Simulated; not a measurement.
Runs of the program on Si. The structure is cubic, space group Fd-3m (No. 227). Conventional cell: a = 5.444 Å, b = 5.444 Å, c = 5.444 Å, α = 90.00°, β = 90.00°, γ = 90.00°. Around Si (site symmetry -43m) lie 4 Si at 2.36 Å.

```csv
task,level,potentials or basis,cell,cutoff (eV),smearing,basis error allowed,gap on the mesh (eV),pressure (GPa)
band structure,PBEsol,"all-electron LAPW, scalar-relativistic",as given,218,fermi-dirac 0.05 eV,0.001 eV/atom,(b),-0.6
band structure,r2SCAN,"all-electron LAPW, scalar-relativistic",as given,218,fermi-dirac 0.05 eV,0.001 eV/atom,0.81,0.0
relaxation of cell and atoms,BLYP+D4,"all-electron LAPW, scalar-relativistic",relaxed,-,fermi-dirac 0.05 eV,0.001 eV/atom,0.83,0.0
dielectric tensor,RPBE,all-electron PAW datasets made for the crystal,as given,200,fixed,-,(a),-
```

Alike in all rows: no spin polarisation; k mesh 8 × 8 × 8.

Q: Estimate the missing entries.

A: (a) 0.69; (b) 0.52.

Caveats: the gap is small at this level, which inflates the dielectric constant (some runs).

A k mesh can miss the band edges.

Not every run made on this cell is shown here.

Time and hardware: 4 timed runs behind this (inputs of 2 atoms) took 2.2 to 16 s of wall time each, on one thread of various AMD EPYC and Intel Xeon processors. Of these: r2SCAN band structure, 2.2 s; PBEsol band structure, 9.5 s; BLYP+D4 cell relaxation, 16 s. This isn't a like-for-like benchmark. The hosts were shared, and the program was a development build.
